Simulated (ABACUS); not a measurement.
## TaP: equation of state with PBE

TaP:

```
Ta P
1.0
    -1.66250    1.66250    5.70070
     1.66250   -1.66250    5.70070
     1.66250    1.66250   -5.70070
Ta P
2 2
Direct
  0.74958 0.74958 0.00000
  0.49958 0.99958 0.50000
  0.16642 0.16642 0.00000
  0.91642 0.41642 0.50000
```

The cell is a database's computed one.

```json
{
 "Program": "ABACUS 3.10.1",
 "Task": "equation of state",
 "Functional": "PBE",
 "Potentials or basis": "PseudoDojo NC SR 0.4.1 PBE standard",
 "Cutoff": "789 eV",
 "Density cutoff": "3157 eV",
 "Basis": "plane waves",
 "k mesh": "11 × 11 × 11",
 "Occupations": "fermi-dirac, width 0.05 eV",
 "Spin": "no spin polarisation",
 "Radial cutoff of the potentials (pseudo_rcut)": "10 bohr",
 "SCF threshold on the density": "1e-08",
 "Max SCF steps": "100",
 "Eigensolver": "dav",
 "Mixing": "broyden",
 "Mixing share": "0.7",
 "Symmetry key": "1",
 "Bands": "22"
}
```

| Item | Value |
| --- | --- |
| Equilibrium volume | 15.89 Å³/atom |
| Bulk modulus at fixed shape and positions | 205 GPa |
| Pressure derivative of the bulk modulus | 4.2 |

Energy against volume, from the lowest point:
| volume (Å³/atom) | energy (meV/atom) |
| --- | --- |
| 14.811 | 51.97 |
| 15.126 | 24.67 |
| 15.441 | 7.69 |
| 15.756 | 0.00 |
| 16.071 | 0.69 |
| 16.386 | 8.92 |
| 16.702 | 23.95 |

All runs of the series together: 9.5 min on 4 threads of Intel(R) Xeon(R) 6975P-C (Granite Rapids), with other jobs on the host.

Caveat: the cell was scaled at fixed shape and fractional positions, which overstates the stiffness of a crystal with free parameters, most of all of layers and chains. Spin-orbit coupling is left out, which matters for the levels of Ta.
